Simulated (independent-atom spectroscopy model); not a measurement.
Simulated without chemical shifts from Dirac-Slater cross sections, dipole angular factors and TPP-2M paths; analyser transmission is flat. The TPP-2M gap parameter is set to 0, which shortens the paths if the solid is an insulator. At this photon energy non-dipole terms are ignored and TPP-2M is extrapolated. Listed are full shells bound by more than 14 eV, with kinetic energy above 150 eV and area above 1 % of the strongest (a doublet is listed only if both partners pass the cuts on binding and kinetic energy, and then whole if its stronger partner passes 1 %); Auger lines and the 2s levels of N, O and F are left out, and shallow levels are bands in real solids. Conditions: photon energy 2984.3 eV, 90° between source and analyser; density 6.151 g/cm³.

Q: Which composition gives this spectrum?

```csv
binding energy (eV),relative intensity
16.8,4.5
19.3,2.4
34.3,2.7
54.6,2.8
55.5,2.0
102.5,20.5
105.3,14.7
160.7,14.5
166.5,7.7
196.0,27.6
205.8,14.4
229.6,11.1
274.7,13.3
532.0,14.2
836.0,100.0
853.0,70.8
1128.0,94.2
1209.0,46.5
1362.0,34.8
1433.9,77.6
1474.3,40.2
1652.0,36.3
```

In this model the signal per atom, relative to the largest, is 0.967 for the peak at 836.0, 1.00 for the peak at 1433.9, 0.137 for the peak at 532.0.

A. La₂Se₃O₂
B. La₂SeO₂
C. La₂Se₂O
D. La₄Se₃O₄

A: D. Assignments: 16.8 La 5p3/2, 19.3 La 5p1/2, 34.3 La 5s, 54.6 Se 3d5/2, 55.5 Se 3d3/2, 102.5 La 4d5/2, 105.3 La 4d3/2, 160.7 Se 3p3/2, 166.5 Se 3p1/2, 196.0 La 4p3/2, 205.8 La 4p1/2, 229.6 Se 3s, 274.7 La 4s, 532.0 O 1s, 836.0 La 3d5/2, 853.0 La 3d3/2, 1128.0 La 3p3/2, 1209.0 La 3p1/2, 1362.0 La 3s, 1433.9 Se 2p3/2, 1474.3 Se 2p1/2, 1652.0 Se 2s. Intensity over signal per atom gives La 100.0/0.967 ≈ 100, Se 77.6/1.00 ≈ 78, O 14.2/0.137 ≈ 100, in the ratio 4 : 3 : 4.
